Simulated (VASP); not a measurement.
Write the native input for VASP 6.6.1 that does the following.

```yaml
Task: relaxation of cell and atoms
Functional: PBE
Dispersion: D3(BJ)
Potentials_or_basis: VASP PAW PBE potentials, release 64 (Se, Mo_sv)
Cutoff: 600 eV
k_mesh: 12 × 12 × 1
Occupations: gaussian, width 0.03 eV
Spin: no spin polarisation
Further_INCAR_settings: ALGO = Normal; EDIFF = 1e-06; IBRION = 2; EDIFFG = -0.01; NSW = 90; ISIF = 3
```

The structure of MoSe2 lies in POSCAR:

```
MoSe2
1.0
    3.2880000000      0.0000000000      0.0000000000
   -1.6440000000      2.8474915300      0.0000000000
    0.0000000000      0.0000000000     21.2250000000
Se Mo
2 1
Direct
    0.3333333300      0.6666666700      0.4240282700
    0.3333333300      0.6666666700      0.5759717300
    0.6666666700      0.3333333300      0.5000000000
```

The input as run:

INCAR

```
SYSTEM = MoSe2
ALGO = Normal
EDIFF = 1E-6
EDIFFG = -0.01
ENCUT = 600
GGA = PE
IBRION = 2
ISIF = 3
ISMEAR = 0
IVDW = 12
LASPH = .True.
LATTICE_CONSTRAINTS = .TRUE. .TRUE. .FALSE.
LCHARG = .False.
LREAL = .False.
LWAVE = .False.
NELM = 80
NSW = 90
PREC = Accurate
SIGMA = 0.03
```

KPOINTS

```
k-points
0
Gamma
  12 12 1
  0 0 0
```

Potentials or basis: VASP PAW PBE potentials, release 64 (Se, Mo_sv).

Launch:

```console
$ cat potpaw_PBE.64/Se/POTCAR potpaw_PBE.64/Mo_sv/POTCAR > POTCAR
$ mpirun -np 1 vasp_std > vasp.out
```

It gave:

```
Relaxed volume                         : 66.09 Å³/atom
Relaxed cell                           : a = 3.284 Å, b = 3.284 Å, c = 21.225 Å, α = 90.00°, β = 90.00°, γ = 120.00°
Space group after relaxing (to 0.05 Å) : P-6m2 (No. 187)
Energy gained by relaxing              : 22.8 meV/atom
Ionic steps                            : 9
Largest force after relaxing           : 0.005 eV/Å
Band gap on the k mesh                 : 1.55 eV, direct
Dispersion energy per atom             : -0.347 eV
```

Run time: 10 min on 1 thread of Intel(R) Xeon(R) Platinum 8488C (Sapphire Rapids), with other jobs on the host, peak memory 0.45 GiB.
